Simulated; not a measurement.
A relaxation computed with an electronic-structure code, from input to last step.

```yaml
crystal:
  lattice:
    - [5.0855086242, -7.2189369349, 0.0218585894]
    - [5.0855086242, 7.2189369349, 0.0218585894]
    - [-1.1283848065, 0.0, 8.8280334739]
  atoms:
    - { symbol: Zr, position: [0.9588803043, 0.3357314924, 0.6633039955] }
    - { symbol: Zr, position: [0.7032246763, 0.5821281857, 0.6659947803] }
    - { symbol: Zr, position: [0.4570693017, 0.8282262156, 0.6659801749] }
    - { symbol: Zr, position: [0.2107070119, 0.0839489673, 0.6633038025] }
    - { symbol: Zr, position: [0.2979012212, 0.4229471539, 0.3496520052] }
    - { symbol: Zr, position: [0.0476496217, 0.6729576642, 0.3470165769] }
    - { symbol: Zr, position: [0.7973226463, 0.9223314691, 0.3498820362] }
    - { symbol: Zr, position: [0.5479042243, 0.1726852593, 0.3470224142] }
    - { symbol: S, position: [0.2543806691, 0.6279451512, 0.1685611984] }
    - { symbol: S, position: [0.0034309598, 0.8820761731, 0.1694934675] }
    - { symbol: S, position: [0.75828491, 0.1302194596, 0.173628657] }
    - { symbol: S, position: [0.5026507026, 0.3791200989, 0.1682880026] }
    - { symbol: S, position: [0.9651960032, 0.0890890071, 0.8191795565] }
    - { symbol: S, position: [0.7550307579, 0.376647641, 0.8448228916] }
    - { symbol: S, position: [0.4765484662, 0.6015728914, 0.8317974853] }
    - { symbol: S, position: [0.2515959991, 0.8800555716, 0.8447938478] }
    - { symbol: S, position: [0.0574850364, 0.1825262034, 0.451603271] }
    - { symbol: S, position: [0.8086324716, 0.4348256286, 0.4508826889] }
    - { symbol: S, position: [0.5583013101, 0.6833218256, 0.4502424415] }
    - { symbol: S, position: [0.3098116285, 0.9336749419, 0.4508855421] }
    - { symbol: S, position: [0.1943169326, 0.572668194, 0.5586021566] }
    - { symbol: S, position: [0.9469696286, 0.8195349422, 0.5599182562] }
    - { symbol: S, position: [0.6944813788, 0.0719666065, 0.5598850963] }
    - { symbol: S, position: [0.4476394102, 0.3193878745, 0.5585970992] }
    - { symbol: S, position: [0.2201675783, 0.3452203334, 0.8240871338] }
    - { symbol: S, position: [0.9551280132, 0.5832350416, 0.8356289586] }
    - { symbol: S, position: [0.7085183875, 0.8335552298, 0.8388873377] }
    - { symbol: S, position: [0.4582012624, 0.0801474755, 0.8356019022] }
    - { symbol: S, position: [0.0504998783, 0.4245063636, 0.1717018869] }
    - { symbol: S, position: [0.7988788426, 0.6754362272, 0.1740443624] }
    - { symbol: S, position: [0.5506098289, 0.9241419259, 0.1737934993] }
    - { symbol: S, position: [0.29958923, 0.1762035419, 0.1732062888] }
    - { symbol: H, position: [0.0019698378, 0.1275598521, -0.0289674066] }
  host:
    lattice:
      - [5.0855086242, 0.0, 0.0218585894]
      - [0.0, 3.6094684674, 0.0]
      - [-1.1283848065, 0.0, 8.8280334739]
    atoms:
      - { symbol: Zr, position: [0.2834043095, 0.75, 0.6563621523] }
      - { symbol: Zr, position: [0.7165956905, 0.25, 0.3436378477] }
      - { symbol: S, position: [0.8789788711, 0.75, 0.1642378015] }
      - { symbol: S, position: [0.1210211289, 0.25, 0.8357621985] }
      - { symbol: S, position: [0.2377091577, 0.25, 0.4441787287] }
      - { symbol: S, position: [0.7622908423, 0.75, 0.5558212713] }
      - { symbol: S, position: [0.5296666838, 0.25, 0.8306170221] }
      - { symbol: S, position: [0.4703333162, 0.75, 0.1693829779] }
total_charge: -1
basis:
  ecutwfc: 420
  xc_grid: 2
kpoints:
  mp_grid: { grid: [2, 2, 2], shift: [0.5, 0.5, 0.5] }
hamiltonian:
  xc: pbe
  dispersion: d3bj
scf:
  occupations: { method: gaussian, width: 0.01 }
output:
  forces: true
  stress: false
  eigenvalues: true
  charged_corrections:
    defect_position: [0.02083333, 0.14583333, 0.11111111]
    epsilon: [[10.1837, 0.0, 0.0401], [0.0, 16.9081, 0.0], [0.0401, 0.0, 6.6528]]
  write_density: true
  write_potential: true
  elf: true
  volumetric_format: npy
relax:
  adjacent_minimum: "off"
  f_tol: 0.025
  max_steps: 45
```

```bash
dft run input.yaml --threads 4 --pin off --max-ram 10240MiB --backend cpu --events-out ev --progress --plain --runs-dir out
```

The calculation used DFT PBE+D3(BJ), scalar-relativistic, plane waves, PAW.

The cell holds a point defect: H interstitial, charge −1.

Of 10 frames 6 are shown, positions in Å and forces in eV/Å; the SCF threshold varies from step to step.

```xyz
33
Lattice="5.0855 -7.2189 0.0219 5.0855 7.2189 0.0219 -1.1284 0.0000 8.8280" Properties=species:S:1:pos:R:3:forces:R:3 pbc="T T T" step=1 free_energy_over_end_meV_per_atom=2.48
Zr    5.8353   -4.4985    5.8840   -0.0390   -0.1986   -0.0226
Zr    5.7852   -0.8742    5.9075    0.0365    0.0292   -0.0563
Zr    5.7849    2.6794    5.9074    0.0442   -0.0263   -0.0565
Zr    0.7500   -0.9151    5.8621   -0.0086    0.1643   -0.0330
Zr    3.2713    0.9027    3.1025   -0.0494    0.0354    0.0459
Zr    3.2731    4.5141    3.0792    0.0133    0.0199    0.0376
Zr    8.3505    0.9024    3.1264   -0.0395   -0.0226    0.2124
Zr    3.2730   -2.7087    3.0793   -0.0129   -0.0091    0.1204
S     4.2969    2.6967    1.5073    0.2159    0.0062   -0.0437
S     4.3120    6.3429    1.5156   -0.1548   -0.0908   -0.0300
S     4.3226   -4.5340    1.5522   -0.1557    0.0750   -0.1805
S     4.2944   -0.8918    1.5049    0.2303   -0.0064   -0.0607
S     4.4372   -6.3246    7.2548   -0.3228    0.0584   -0.0251
S     4.8019   -2.7315    7.4829   -0.0459    0.0403    0.0487
S     4.5442    0.9025    7.3667    0.1639    0.0014    0.0634
S     4.8018    4.5368    7.4826   -0.0418   -0.0540    0.0475
S     0.7110    0.9027    3.9920    0.0956   -0.0039   -0.0951
S     5.8148   -2.6985    4.0076   -0.0049    0.0488   -0.0282
S     5.8062    0.9025    4.0019   -0.0025    0.0000   -0.0143
S     5.8150    4.5036    4.0076   -0.0198   -0.0430   -0.0394
S     3.2702    2.7313    4.9481   -0.0034   -0.0212    0.0044
S     8.3518   -0.9199    4.9816   -0.0138   -0.0296    0.0000
S     3.2660   -4.4939    4.9594   -0.0240    0.0253    0.0219
S     3.2704   -0.9258    4.9481    0.0086    0.0283    0.0134
S     1.9454    0.9027    7.2874    0.1666   -0.0010    0.1035
S     6.8804   -2.6847    7.4106    0.0647    0.0097    0.0937
S     6.8956    0.9026    7.4394   -0.1572   -0.0032   -0.0341
S     1.7949   -2.7291    7.3885    0.0648   -0.0107    0.0992
S     2.2219    2.6999    1.5262   -0.1779    0.0044    0.0148
S     7.3013   -0.8911    1.5687    0.1198   -0.0036   -0.0751
S     7.3038    2.6965    1.5665    0.1786    0.0055   -0.0824
S     2.2242   -0.8907    1.5395   -0.2513   -0.0223   -0.0457
H     0.6914    0.9066   -0.2529    0.1226   -0.0057   -0.0043
33
Lattice="5.0855 -7.2189 0.0219 5.0855 7.2189 0.0219 -1.1284 0.0000 8.8280" Properties=species:S:1:pos:R:3:forces:R:3 pbc="T T T" step=3 free_energy_over_end_meV_per_atom=0.83
Zr    5.8328   -4.5286    5.8887    0.0421   -0.1459    0.1584
Zr    5.7873   -0.8797    5.9067   -0.0108    0.0096    0.0302
Zr    5.7867    2.6845    5.9060   -0.0152   -0.0113    0.0291
Zr    0.7483   -0.8845    5.8683    0.0308    0.1542    0.1558
Zr    3.2690    0.9029    3.0977    0.0054   -0.0050   -0.0351
Zr    3.2665    4.5118    3.0920   -0.0076   -0.0046   -0.0088
Zr    8.3466    0.9020    3.1370    0.0011    0.0018   -0.0183
Zr    3.2648   -2.7063    3.0908    0.0024    0.0078   -0.0176
S     4.3021    2.7030    1.5069   -0.1049   -0.0069   -0.0061
S     4.2885    6.3238    1.5120    0.0404    0.0092    0.0057
S     4.2988   -4.5202    1.5198    0.0329   -0.0024    0.0095
S     4.2915   -0.8976    1.4967   -0.1025    0.0052    0.0061
S     4.3797   -6.3130    7.2395    0.1364   -0.0175    0.2030
S     4.8043   -2.7357    7.4889    0.0173    0.0298   -0.0115
S     4.5652    0.9026    7.3821    0.1620    0.0012   -0.0119
S     4.8030    4.5395    7.4878    0.0244   -0.0217   -0.0082
S     0.7246    0.9023    3.9653   -0.0278    0.0005    0.0309
S     5.8081   -2.7039    4.0120    0.0029    0.0248    0.0007
S     5.8037    0.9023    4.0018    0.0116    0.0005    0.0033
S     5.8075    4.5099    4.0119    0.0181   -0.0258    0.0061
S     3.2680    2.7194    4.9544    0.0294    0.0269   -0.0489
S     8.3494   -0.9225    4.9903   -0.0228    0.0138   -0.0748
S     3.2619   -4.4920    4.9664   -0.0159   -0.0036   -0.0678
S     3.2694   -0.9125    4.9547    0.0195   -0.0437   -0.0568
S     1.9926    0.9035    7.2953   -0.0483   -0.0020   -0.0906
S     6.8803   -2.6970    7.4231   -0.0301    0.0104   -0.0079
S     6.8663    0.9025    7.4438   -0.2405    0.0026   -0.0102
S     1.7937   -2.7172    7.4014   -0.0264   -0.0104   -0.0074
S     2.2158    2.7048    1.5336    0.0975   -0.0138    0.0025
S     7.2973   -0.8953    1.5650   -0.0360    0.0273    0.0321
S     7.3077    2.6986    1.5539   -0.0473   -0.0219    0.0476
S     2.2051   -0.8973    1.5380    0.1167    0.0093    0.0149
H     0.8117    0.9042   -0.2964   -0.0547    0.0017   -0.2541
33
Lattice="5.0855 -7.2189 0.0219 5.0855 7.2189 0.0219 -1.1284 0.0000 8.8280" Properties=species:S:1:pos:R:3:forces:R:3 pbc="T T T" step=5 free_energy_over_end_meV_per_atom=0.09
Zr    5.8392   -4.5531    5.9155   -0.0058   -0.0589    0.0739
Zr    5.7810   -0.8839    5.9011   -0.0013    0.0101   -0.0039
Zr    5.7814    2.6894    5.9011    0.0040   -0.0069   -0.0013
Zr    0.7534   -0.8602    5.8921    0.0020    0.0544    0.0745
Zr    3.2686    0.9033    3.0975    0.0074   -0.0009   -0.0021
Zr    3.2648    4.5148    3.0914    0.0082   -0.0021   -0.0154
Zr    8.3473    0.9015    3.1435    0.0167    0.0143   -0.0201
Zr    3.2653   -2.7082    3.0919    0.0081   -0.0148   -0.0187
S     4.2906    2.7023    1.5022    0.0768    0.0058   -0.0104
S     4.2868    6.3271    1.5169    0.0214   -0.0007   -0.0104
S     4.2884   -4.5223    1.5213    0.0407   -0.0007   -0.0210
S     4.2886   -0.8964    1.4992    0.0601   -0.0031   -0.0046
S     4.3608   -6.3177    7.2246    0.0220    0.0082    0.0235
S     4.8018   -2.7302    7.4874   -0.0368   -0.0153    0.0146
S     4.5844    0.9029    7.3796   -0.0203   -0.0007    0.0168
S     4.8030    4.5370    7.4871   -0.0403    0.0081    0.0157
S     0.7242    0.9035    3.9740    0.0203   -0.0023   -0.0433
S     5.8090   -2.7165    4.0214    0.0021    0.0113   -0.0167
S     5.8033    0.9029    4.0002   -0.0264   -0.0014    0.0058
S     5.8103    4.5211    4.0210   -0.0145   -0.0062   -0.0183
S     3.2714    2.7251    4.9466    0.0114   -0.0005   -0.0028
S     8.3455   -0.9186    4.9838   -0.0086   -0.0053    0.0158
S     3.2608   -4.4949    4.9609   -0.0142   -0.0013    0.0258
S     3.2709   -0.9196    4.9459    0.0203    0.0081    0.0037
S     2.0343    0.9017    7.2703   -0.0724    0.0046   -0.0647
S     6.8756   -2.6932    7.4254    0.0366    0.0154    0.0075
S     6.8052    0.9026    7.4497    0.0237    0.0013    0.0035
S     1.7910   -2.7189    7.4024    0.0351   -0.0206    0.0091
S     2.2147    2.7021    1.5379   -0.0727   -0.0019    0.0017
S     7.2926   -0.8851    1.5774   -0.0201   -0.0208   -0.0118
S     7.2955    2.6905    1.5767   -0.0361    0.0201   -0.0137
S     2.2119   -0.8959    1.5432   -0.0631    0.0024   -0.0141
H     0.8773    0.9009   -0.3535    0.0154    0.0003   -0.0025
33
Lattice="5.0855 -7.2189 0.0219 5.0855 7.2189 0.0219 -1.1284 0.0000 8.8280" Properties=species:S:1:pos:R:3:forces:R:3 pbc="T T T" step=6 free_energy_over_end_meV_per_atom=0.02
Zr    5.8379   -4.5570    5.9217   -0.0089   -0.0168    0.0141
Zr    5.7791   -0.8841    5.9025   -0.0014    0.0035   -0.0107
Zr    5.7790    2.6896    5.9026    0.0005   -0.0013   -0.0100
Zr    0.7522   -0.8564    5.8989   -0.0045    0.0129    0.0152
Zr    3.2697    0.9031    3.0948    0.0023    0.0000    0.0053
Zr    3.2654    4.5149    3.0886    0.0098   -0.0037   -0.0007
Zr    8.3479    0.9022    3.1394    0.0115    0.0064   -0.0014
Zr    3.2660   -2.7090    3.0893    0.0070   -0.0046   -0.0006
S     4.2941    2.7026    1.4998   -0.0166    0.0046   -0.0013
S     4.2880    6.3268    1.5132    0.0021    0.0020    0.0024
S     4.2894   -4.5216    1.5162    0.0000   -0.0024   -0.0048
S     4.2925   -0.8968    1.4977   -0.0133   -0.0038    0.0028
S     4.3632   -6.3173    7.2341   -0.0479    0.0055   -0.0392
S     4.7988   -2.7307    7.4905    0.0038   -0.0117    0.0023
S     4.5843    0.9028    7.3821   -0.0209   -0.0003    0.0060
S     4.7989    4.5370    7.4905    0.0043    0.0081    0.0016
S     0.7255    0.9032    3.9733    0.0013   -0.0016   -0.0260
S     5.8097   -2.7173    4.0222   -0.0043    0.0022   -0.0071
S     5.8016    0.9028    4.0013   -0.0065   -0.0004   -0.0028
S     5.8096    4.5222    4.0222   -0.0066    0.0004   -0.0091
S     3.2714    2.7254    4.9441    0.0008   -0.0005    0.0075
S     8.3437   -0.9174    4.9818    0.0043    0.0035    0.0249
S     3.2584   -4.4964    4.9599    0.0023   -0.0047    0.0275
S     3.2716   -0.9198    4.9438    0.0029    0.0033    0.0107
S     2.0348    0.9022    7.2626   -0.0084    0.0022   -0.0273
S     6.8751   -2.6918    7.4282   -0.0020    0.0057   -0.0040
S     6.7988    0.9027    7.4528    0.0361    0.0001   -0.0047
S     1.7897   -2.7212    7.4056   -0.0023   -0.0076   -0.0023
S     2.2119    2.7014    1.5374    0.0186   -0.0007    0.0039
S     7.2925   -0.8864    1.5744   -0.0045   -0.0125   -0.0021
S     7.2936    2.6921    1.5744    0.0009    0.0123   -0.0039
S     2.2107   -0.8957    1.5412    0.0098    0.0002   -0.0071
H     0.8934    0.9017   -0.3516    0.0298   -0.0001    0.0407
33
Lattice="5.0855 -7.2189 0.0219 5.0855 7.2189 0.0219 -1.1284 0.0000 8.8280" Properties=species:S:1:pos:R:3:forces:R:3 pbc="T T T" step=8 free_energy_over_end_meV_per_atom=0.02
Zr    5.8379   -4.5570    5.9217   -0.0089   -0.0167    0.0140
Zr    5.7791   -0.8841    5.9025   -0.0014    0.0035   -0.0108
Zr    5.7790    2.6896    5.9026    0.0005   -0.0013   -0.0101
Zr    0.7522   -0.8564    5.8989   -0.0045    0.0128    0.0151
Zr    3.2697    0.9031    3.0948    0.0023    0.0000    0.0053
Zr    3.2654    4.5149    3.0886    0.0098   -0.0037   -0.0007
Zr    8.3479    0.9022    3.1394    0.0115    0.0064   -0.0013
Zr    3.2660   -2.7090    3.0893    0.0070   -0.0046   -0.0006
S     4.2941    2.7026    1.4998   -0.0166    0.0046   -0.0014
S     4.2880    6.3268    1.5132    0.0021    0.0020    0.0024
S     4.2894   -4.5216    1.5162   -0.0001   -0.0024   -0.0048
S     4.2925   -0.8968    1.4977   -0.0134   -0.0038    0.0027
S     4.3632   -6.3173    7.2341   -0.0479    0.0055   -0.0392
S     4.7988   -2.7307    7.4905    0.0038   -0.0117    0.0023
S     4.5843    0.9028    7.3821   -0.0211   -0.0003    0.0060
S     4.7989    4.5370    7.4905    0.0043    0.0080    0.0016
S     0.7255    0.9032    3.9733    0.0013   -0.0016   -0.0260
S     5.8097   -2.7173    4.0222   -0.0043    0.0022   -0.0071
S     5.8016    0.9028    4.0013   -0.0065   -0.0004   -0.0028
S     5.8096    4.5222    4.0222   -0.0066    0.0003   -0.0091
S     3.2714    2.7254    4.9441    0.0008   -0.0006    0.0075
S     8.3437   -0.9174    4.9818    0.0043    0.0035    0.0249
S     3.2584   -4.4964    4.9599    0.0023   -0.0047    0.0275
S     3.2716   -0.9198    4.9438    0.0029    0.0033    0.0107
S     2.0348    0.9022    7.2626   -0.0084    0.0022   -0.0272
S     6.8751   -2.6918    7.4282   -0.0020    0.0057   -0.0039
S     6.7988    0.9027    7.4528    0.0363    0.0001   -0.0047
S     1.7897   -2.7212    7.4056   -0.0023   -0.0076   -0.0023
S     2.2119    2.7014    1.5374    0.0186   -0.0007    0.0038
S     7.2925   -0.8864    1.5744   -0.0045   -0.0125   -0.0021
S     7.2936    2.6921    1.5744    0.0009    0.0123   -0.0040
S     2.2107   -0.8957    1.5412    0.0099    0.0002   -0.0071
H     0.8934    0.9017   -0.3516    0.0298   -0.0001    0.0407
33
Lattice="5.0855 -7.2189 0.0219 5.0855 7.2189 0.0219 -1.1284 0.0000 8.8280" Properties=species:S:1:pos:R:3:forces:R:3 pbc="T T T" step=10 free_energy_over_end_meV_per_atom=0.00
Zr    5.8360   -4.5591    5.9221   -0.0034    0.0003   -0.0021
Zr    5.7774   -0.8837    5.9022   -0.0009   -0.0019   -0.0028
Zr    5.7773    2.6892    5.9024   -0.0010    0.0018   -0.0033
Zr    0.7506   -0.8544    5.9000   -0.0029   -0.0007   -0.0013
Zr    3.2699    0.9028    3.0950   -0.0001   -0.0002    0.0004
Zr    3.2663    4.5153    3.0900    0.0031   -0.0012    0.0023
Zr    8.3480    0.9028    3.1394    0.0032   -0.0001   -0.0025
Zr    3.2665   -2.7098    3.0903    0.0023    0.0007    0.0021
S     4.2940    2.7034    1.5003    0.0009    0.0015   -0.0015
S     4.2883    6.3272    1.5144   -0.0021    0.0020    0.0014
S     4.2892   -4.5218    1.5156   -0.0021   -0.0018   -0.0001
S     4.2929   -0.8979    1.4991    0.0014   -0.0015    0.0002
S     4.3610   -6.3165    7.2367   -0.0035    0.0009    0.0150
S     4.7984   -2.7326    7.4910    0.0012   -0.0032    0.0025
S     4.5820    0.9028    7.3819    0.0046   -0.0002    0.0020
S     4.7984    4.5383    7.4911    0.0009    0.0029    0.0019
S     0.7252    0.9028    3.9700   -0.0008    0.0002   -0.0032
S     5.8092   -2.7175    4.0221   -0.0015   -0.0005    0.0000
S     5.8007    0.9028    4.0007   -0.0004    0.0000    0.0010
S     5.8091    4.5228    4.0221   -0.0012    0.0004    0.0002
S     3.2707    2.7254    4.9443   -0.0006   -0.0006    0.0009
S     8.3434   -0.9159    4.9844    0.0002    0.0005    0.0019
S     3.2578   -4.4976    4.9628    0.0003   -0.0006    0.0010
S     3.2709   -0.9200    4.9443   -0.0009    0.0014    0.0012
S     2.0365    0.9026    7.2548    0.0024    0.0004   -0.0001
S     6.8744   -2.6913    7.4260   -0.0004    0.0005   -0.0005
S     6.7976    0.9028    7.4522    0.0013   -0.0002    0.0009
S     1.7890   -2.7221    7.4041   -0.0004   -0.0006   -0.0004
S     2.2130    2.7016    1.5386   -0.0004   -0.0001    0.0003
S     7.2924   -0.8882    1.5754    0.0016   -0.0033   -0.0020
S     7.2933    2.6940    1.5747    0.0021    0.0027   -0.0015
S     2.2119   -0.8963    1.5401   -0.0007    0.0003   -0.0026
H     0.9075    0.9022   -0.3525   -0.0022    0.0002   -0.0116
```

Time: 2.3 min on 4 threads of Intel(R) Xeon(R) Platinum 8375C CPU @ 2.90GHz (Ice Lake) (shared host), peak memory 2.1 GiB.